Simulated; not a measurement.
ScFe₂: computed DOS

```cif
data_structure
_symmetry_space_group_name_H-M 'Fd-3m:1'
_symmetry_Int_Tables_number 227
_cell_length_a 7.0390
_cell_length_b 7.0390
_cell_length_c 7.0390
_cell_angle_alpha 90.000
_cell_angle_beta 90.000
_cell_angle_gamma 90.000
_cell_volume 348.77
loop_
_atom_site_label
_atom_site_type_symbol
_atom_site_symmetry_multiplicity
_atom_site_Wyckoff_symbol
_atom_site_fract_x
_atom_site_fract_y
_atom_site_fract_z
_atom_site_occupancy
Sc1 Sc 8 a 0.50000 0.00000 0.50000 1
Fe1 Fe 16 d 0.12500 0.62500 0.12500 1
```

The runs use the primitive cell with vectors (0.000, 3.519, 3.519), (3.519, 0.000, 3.519), (3.519, 3.519, 0.000) Å, to which the k mesh refers.

The cell comes from COD entry 1523284, which wasn't checked; take it as a given geometry.

Other magnetic orders may lie lower; this is the state that the run reached.

These are results of an electronic-structure code, DFT, PBE, all-electron LAPW, scalar-relativistic, not measurements.

Numerical set-up: a Γ-centred 7×7×7 k mesh, Fermi–Dirac smearing of 0.05 eV, basis error target 0.5 meV/atom, spin-polarised from start moments Fe3 3, Fe4 3, Fe5 3, Fe6 3 μB, ending with a cell moment of 5.66 μB.

(1) Which of the resolved shells contributes most within 0.3 eV of the Fermi level?

(2) Where is the centre of the filled Fe 3d states between -14 eV and the top of the filled states?

(3) Tabulate the density of states.

Results:

(1) Fe 3d, with 68 % of all states there; Sc 3d follows with 17 %.

(2) -1.79 eV from the Fermi level.

(3) States per eV and cell, averaged over 0.6 eV, from -5.8 to 3.6 eV, with energies (bin centres) from the Fermi level; empty bins are left out. The partial columns, the largest 3 alone, are projections on Löwdin-orthogonalised atomic shells (those that the program's projection atoms carry: the occupied ones and, for some elements, an empty d or f shell; other empty shells have no column), summed over atoms of an element and both spins. Weights on diffuse s and p shells depend on that basis and aren't pure angular character.
```json
{"E (eV)": "-5.6", "spin-up": "0.48", "spin-down": "0.41", "Fe 3d": "0.07", "Sc 3d": "0.02", "Fe 4s": "0.58"}
{"E (eV)": "-5.0", "spin-up": "0.66", "spin-down": "0.60", "Fe 3d": "0.15", "Sc 3d": "0.07", "Fe 4s": "0.86"}
{"E (eV)": "-4.4", "spin-up": "0.34", "spin-down": "0.34", "Fe 3d": "0.18", "Sc 3d": "0.06", "Fe 4s": "0.35"}
{"E (eV)": "-3.8", "spin-up": "2.48", "spin-down": "1.02", "Fe 3d": "1.52", "Sc 3d": "0.40", "Fe 4s": "1.04"}
{"E (eV)": "-3.2", "spin-up": "5.27", "spin-down": "1.53", "Fe 3d": "4.65", "Sc 3d": "0.65", "Fe 4s": "0.76"}
{"E (eV)": "-2.6", "spin-up": "6.59", "spin-down": "3.24", "Fe 3d": "7.59", "Sc 3d": "0.93", "Fe 4s": "0.69"}
{"E (eV)": "-2.0", "spin-up": "6.44", "spin-down": "2.44", "Fe 3d": "7.27", "Sc 3d": "0.70", "Fe 4s": "0.53"}
{"E (eV)": "-1.4", "spin-up": "6.42", "spin-down": "6.03", "Fe 3d": "10.68", "Sc 3d": "0.94", "Fe 4s": "0.37"}
{"E (eV)": "-0.8", "spin-up": "5.50", "spin-down": "8.51", "Fe 3d": "10.95", "Sc 3d": "1.90", "Fe 4s": "0.39"}
{"E (eV)": "-0.2", "spin-up": "2.53", "spin-down": "2.69", "Fe 3d": "3.42", "Sc 3d": "1.07", "Fe 4s": "0.18"}
{"E (eV)": "0.4", "spin-up": "1.77", "spin-down": "3.09", "Fe 3d": "3.33", "Sc 3d": "0.87", "Fe 4s": "0.16"}
{"E (eV)": "1.0", "spin-up": "1.74", "spin-down": "5.60", "Fe 3d": "5.10", "Sc 3d": "1.53", "Fe 4s": "0.10"}
{"E (eV)": "1.6", "spin-up": "4.53", "spin-down": "4.94", "Fe 3d": "4.35", "Sc 3d": "4.12", "Fe 4s": "0.32"}
{"E (eV)": "2.2", "spin-up": "2.77", "spin-down": "4.87", "Fe 3d": "3.21", "Sc 3d": "3.88", "Fe 4s": "0.21"}
{"E (eV)": "2.8", "spin-up": "0.93", "spin-down": "2.85", "Fe 3d": "1.52", "Sc 3d": "1.81", "Fe 4s": "0.16"}
{"E (eV)": "3.4", "spin-up": "2.16", "spin-down": "2.46", "Fe 3d": "0.64", "Sc 3d": "3.21", "Fe 4s": "0.18"}
```

Timing: the run behind this (6 atoms in its input) took 76 s of wall time on 2 threads (processor not recorded). The program was a development build.
